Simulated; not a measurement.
The system is TiNi.

```
Ni Ti
1.0
     2.88370    0.00000    0.00000
     0.00000    4.10620    0.00000
    -0.64457    0.00000    4.62268
Ni Ti
2 2
Direct
  0.03870 0.75000 0.17480
  0.96130 0.25000 0.82520
  0.58870 0.25000 0.28160
  0.41130 0.75000 0.71840
```

Base run:

| Quantity | Value |
| --- | --- |
| Program | unnamed code |
| Functional | PBEsol |
| Potentials or basis | built-in PAW |
| Cutoff | 420 eV (not typed: the program's choice for these potentials) |
| k mesh | 8 × 6 × 5 |
| Occupations | fermi-dirac, width 0.05 eV |
| Spin | collinear spin, ferromagnetic start |
| Starting moments | [1.25, 1.25, 1.25, 1.25] μB |
| Fixed moment | 5 μB |

Its results: pressure 2.6 GPa; site moments Ni +0.79; Ti +1.07 μB; largest force 0.934 eV/Å.

Question: The run is repeated on the same cell with these changes: fixed moment from 5 μB to 2 μB; moments at the start from [1.25, 1.25, 1.25, 1.25] to [0.5, 0.5, 0.5, 0.5]. What comes out?

Answer: Pressure -4.6 GPa; site moments Ni +0.30; Ti +0.46 μB; largest force 0.165 eV/Å.

Caveats: the total moment is fixed, so each spin has its own Fermi level; the PAW data sets come from PBE, with cores solved anew for the run's functional, which leaves a small shift of forces and pressure; the thresholds are loose for stress.

Of two timed runs behind this (PBEsol single point; inputs of 4 atoms), the shorter took 23 s of wall time and the longer 38 s, on 2 threads of Intel Xeon at 2.5 GHz (Skylake/Cascade Lake). Launch command: `dft run input.yaml --threads 2 --pin off --max-ram 5632MiB --backend cpu --events-out ev --progress --plain --runs-dir out`. The hosts were shared, and the program was a development build.
